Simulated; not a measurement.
# VO2: the cost of one run

Program: an electronic-structure code. Level of theory: DFT, PBE, plane-wave PAW, default files, scalar-relativistic, frozen cores, as far as a step names no other. These are calculated values, not measurements.

### Step 1. The system as given

It takes space group P2_1/c (No. 14, monoclinic). Conventional cell: a = 5.349 Å, b = 4.517 Å, c = 5.375 Å, α = 90.00°, β = 115.24°, γ = 90.00°. Around V (site symmetry 1) lie 6 O at 1.76 to 2.05 Å. O (site symmetry 1) has 3 V at 1.86 to 2.05 Å as nearest neighbours. O (site symmetry 1) is surrounded by 3 V at 1.76 to 2.03 Å.

Structure file:

```cif
data_structure
_symmetry_space_group_name_H-M 'P 1'
_symmetry_Int_Tables_number 1
_cell_length_a 5.3489
_cell_length_b 4.5170
_cell_length_c 5.3750
_cell_angle_alpha 90.000
_cell_angle_beta 115.240
_cell_angle_gamma 90.000
_cell_volume 117.47
loop_
_atom_site_label
_atom_site_type_symbol
_atom_site_fract_x
_atom_site_fract_y
_atom_site_fract_z
_atom_site_occupancy
V1 V 0.24200 0.02500 0.21700 1
V2 V 0.75800 0.52500 0.28300 1
V3 V 0.75800 0.97500 0.78300 1
V4 V 0.24200 0.47500 0.71700 1
O1 O 0.10000 0.79000 0.90000 1
O2 O 0.90000 0.29000 0.60000 1
O3 O 0.90000 0.21000 0.10000 1
O4 O 0.10000 0.71000 0.40000 1
O5 O 0.39000 0.31000 0.10000 1
O6 O 0.61000 0.81000 0.40000 1
O7 O 0.61000 0.69000 0.90000 1
O8 O 0.39000 0.19000 0.60000 1
```

The earlier run gave: no gap over 0.1 eV on the mesh, largest force 1.094 eV/Å, pressure 7.1 GPa, net moment 4.00 μB.

Like atoms gathered into sites:

| site | atoms | first shell | V_zz (10²¹ V/m²) | η | C_Q (MHz) | m (μB) | B_c (T) |
| --- | --- | --- | --- | --- | --- | --- | --- |
| V | 1, 2, 3, 4 | 6 O at 1.76–2.05 Å | -1.29 | 0.94 | 1.62 (⁵¹V) | 0.75 | -4.7 |
| O5 | 5, 6, 7, 8 | 3 V at 1.86–2.05 Å; also 1 V at 3.26 Å | -3.74 | 0.33 | 2.31 (¹⁷O) | -0.03 | -0.9 |
| O9 | 9, 10, 11, 12 | 3 V at 1.76–2.03 Å | -2.89 | 0.35 | 1.79 (¹⁷O) | -0.04 | -0.6 |

V_zz is the principal component of the electric field gradient with the largest magnitude, η = (V_xx − V_yy)/V_zz and C_Q = eQV_zz/h. Q values from Pyykkö, Mol. Phys. 116, 1328 (2018).

B_c = (2μ₀/3) μB (ρ↑ − ρ↓) at the nucleus, 7.77 T per e/Å³, positive along the run's up direction; orbital and dipolar fields are not in it. One atom of each site is listed; partners with reversed moments have reversed fields.

### Step 2. Settings changed: scf.mixing.preconditioner = local_kerker

input.yaml reads:

```yaml
crystal:
  lattice:
    - [5.3488734658, 0.0, 0.0]
    - [0.0, 4.517, 0.0]
    - [-2.2919801254, 0.0, 4.8618362894]
  atoms:
    - { symbol: V, position: [0.242, 0.025, 0.217], spin: 1.0 }
    - { symbol: V, position: [0.758, 0.525, 0.283], spin: 1.0 }
    - { symbol: V, position: [0.758, 0.975, 0.783], spin: 1.0 }
    - { symbol: V, position: [0.242, 0.475, 0.717], spin: 1.0 }
    - { symbol: O, position: [0.1, 0.79, 0.9] }
    - { symbol: O, position: [0.9, 0.29, 0.6] }
    - { symbol: O, position: [0.9, 0.21, 0.1] }
    - { symbol: O, position: [0.1, 0.71, 0.4] }
    - { symbol: O, position: [0.39, 0.31, 0.1] }
    - { symbol: O, position: [0.61, 0.81, 0.4] }
    - { symbol: O, position: [0.61, 0.69, 0.9] }
    - { symbol: O, position: [0.39, 0.19, 0.6] }
magnetization:
  spin_polarized: true
kpoints:
  mp_grid: { grid: [8, 8, 8] }
scf:
  occupations: { method: fermi_dirac, width: 0.05 }
  mixing: { preconditioner: local_kerker }
hamiltonian:
  xc: pbe
  pseudopotentials: { kind: paw, frozen_core: stored }
output:
  forces: true
  stress: true
  populations: true
  efg: { quadrupole_moments_barn: { V: -0.052, O: -0.02558 } }
  write_density: true
  write_potential: true
  elf: true
  volumetric_format: npy
```

Launch:

```
$ dft run input.yaml --threads 4 --pin off --max-ram 8192MiB --backend cpu --events-out ev --progress --plain --runs-dir out
```

What time and memory should one allow on 4 threads of Intel Xeon 6975P-C (Granite Rapids), shared host?

About 39 s, with a peak of 1.8 GiB.
